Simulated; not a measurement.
# ZrO2: from supercell energies to defect levels (Ge on the Zr site)

Level of theory: DFT PBE, scalar-relativistic, plane waves, PAW. Run with 420 eV cutoff, 2×2×2 k-mesh, Gaussian smearing of 0.01 eV, collinear spin in charge +1, -1 alone.

Host crystal, relaxed:

```
Zr O
1.0
     0.00000    2.55791    2.55791
     2.55791    0.00000    2.55791
     2.55791    2.55791    0.00000
Zr O
1 2
Direct
  0.00000 0.00000 0.00000
  0.25000 0.25000 0.25000
  0.75000 0.75000 0.75000
```

The Ge on the Zr site was set at (0.000, 0.000, 0.000) of the host cell, in a supercell of 24 sites (268 Å³), relaxed at fixed cell in each charge q, from a start with the atoms near it displaced at random. The host's Kohn–Sham gap is 3.32 eV and its static dielectric constant 48.3 (mean). For each charge: the supercell's free energy over the neutral one with q electrons exchanged at the valence band top, F(q) − F(0) + qE_v; the image-charge term; and the term that aligns the potential far from the defect with the host's.

```tsv
q	F(q) − F(0) + qE_v (eV)	image charge (eV)	alignment (eV)
+1	1.021	0.067	-0.629
0	0.000	0.000	0.000
-1	3.116	0.067	0.445
```

Question: Add the terms and find the levels between neighbouring charges, ε(q/q′) = [A(q′) − A(q)]/(q − q′), with and without the two corrections.

Answer: A(q): 0.459 eV for +1, 0.000 eV for 0, 3.627 eV for -1.
| level | corrected (eV over E_v) | uncorrected (eV) |
| --- | --- | --- |
| (+1/0) | -0.46 | -1.02 |
| (0/-1) | 3.63 | 3.12 |

As a check, a point charge in a simple cubic cell of this volume has q²αe²/(2εL) = 0.066 q² eV (e² = 14.40 eV Å, α = 2.837, L = 6.45 Å); the shape of the real cell can change it somewhat. The term grows as q², so it pushes donor levels down and acceptor levels up. The program doubts the alignment for q = +1, -1, so levels beside it are uncertain by about that term.

Question: Which of these charges is lowest with the Fermi level at the valence band top, at mid-gap and at the conduction band bottom?

Answer: The line A(q) + qE_F that lies lowest gives the charge: 0 at E_F = 0.00 eV, 0 at E_F = 1.66 eV, 0 at E_F = 3.32 eV. (+1/0) and (0/-1) fall outside this Kohn–Sham gap, so the change of charge isn't reached within it; the real gap is usually wider and may hold a localised level, while a level that comes from a carrier in the host's bands only marks the band edge and moves with it. In charge +1, -1 the cell has partly filled levels, from a carrier spread over the host's bands, a defect level that the small cell broadens into a band, or a degenerate defect level, so the levels beside it are doubtful. In charge +1 the extra carrier may sit in the host's bands, sampled away from their edge; a term of -0.46 eV would put the level beside it at that edge (it also undoes corrections that don't apply to a spread carrier) and isn't included above. In charge -1 the extra carrier may sit in the host's bands, sampled away from their edge; a term of -0.31 eV would put the level beside it at that edge (it also undoes corrections that don't apply to a spread carrier) and isn't included above. Without the alignment that the program doubts, the level (0/-1) would lie at 3.18 eV, inside the gap, so these runs don't decide whether the defect changes charge there. Charges beyond those computed could lie lower near the band edges.

Question: The neutral defect forms at 4.64 eV with atoms taken from and returned to the elements. What are the formation energies at those three Fermi levels, and what share of sites would hold the defect at 1200 K with E_F at mid-gap, if the host still stood at that temperature?

Answer: E_f = E_f(0) + A(q) + qE_F = 4.64, 4.64, 4.64 eV. In the dilute limit the share is exp(−E_f/k_BT) = exp(−4.638/0.1034) = 3.3×10⁻²⁰, leaving out degeneracy and vibrational entropy. Both elements stand at their elemental potentials, a limit that the host or competing compounds often put out of reach. The small cell and the narrow Kohn–Sham gap leave errors of tenths of an eV or more, which change the share by orders of magnitude.

This fluorite-type form isn't the usual stable structure of the compound.

Timing: 7 of the runs behind this (inputs of 2 to 24 atoms) took 0.93 to 39 s of wall time each (median 13 s), on 1 to 4 threads of AMD EPYC 9R45 (Zen 5) or Intel Xeon 6975P-C (Granite Rapids), where recorded. Of these: PBE single point, 0.93 s on 4 threads; PBE relaxation (3 runs), 13 to 32 s each on 4 threads. The times give a sense of scale, and aren't a controlled comparison. Some machines were shared, so the times are rough. The program was a development build.
